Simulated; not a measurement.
The system is ZrSnTe.

```
CELL_PARAMETERS angstrom
4.09708 0.00000 0.00000
0.00000 4.09708 0.00000
0.00000 0.00000 8.78584
ATOMIC_POSITIONS crystal
Te 0.00000 0.50000 0.38059
Te 0.50000 0.00000 0.61941
Sn 0.50000 0.50000 0.00000
Sn 0.00000 0.00000 0.00000
Zr 0.00000 0.50000 0.73643
Zr 0.50000 0.00000 0.26357
```

The cell comes from a database or a generator and needn't be the stable form of this composition.

Base run:

* Program: an electronic-structure code
* Functional: PBEsol
* Potentials or basis: built-in PAW
* Cutoff: 420 eV (not typed: the program's choice for these potentials)
* k mesh: 5 × 5 × 3
* Occupations: fermi-dirac, width 0.05 eV
* Spin: no spin polarisation

Its results: band gap on the k mesh none (metal or under the smearing width); pressure -3.3 GPa; largest force 0.104 eV/Å.

Problem. After a change of settings the same cell gave: band gap on the k mesh none (metal or under the smearing width); pressure 1.8 GPa; largest force 0.113 eV/Å. Which change was it?
A. functional from PBEsol to BLYP
B. functional from PBEsol to revPBE
C. functional from PBEsol to LDA
D. functional from PBEsol to PBE

Solution. B.

revPBE binds less tightly than PBEsol, so the same cell stands under more pressure.

Caveats: spin-orbit coupling is left out, which moves the levels of the heavy elements; the PAW data sets come from PBE, with cores solved anew for the run's functional, which leaves a small shift of forces and pressure.

Cost: 7 timed runs behind this (inputs of 6 atoms) took 17 to 31 s of wall time each (median 17 s), on 2 threads of Arm Neoverse V1. Among them: PBE band structure, 17 s; BLYP band structure, 17 s; PBEsol band structure, 17 s; LDA band structure, 28 s; revPBE band structure, 28 s. The times give a sense of scale, and aren't a controlled comparison. The hosts were shared with other jobs. The program was a development build.
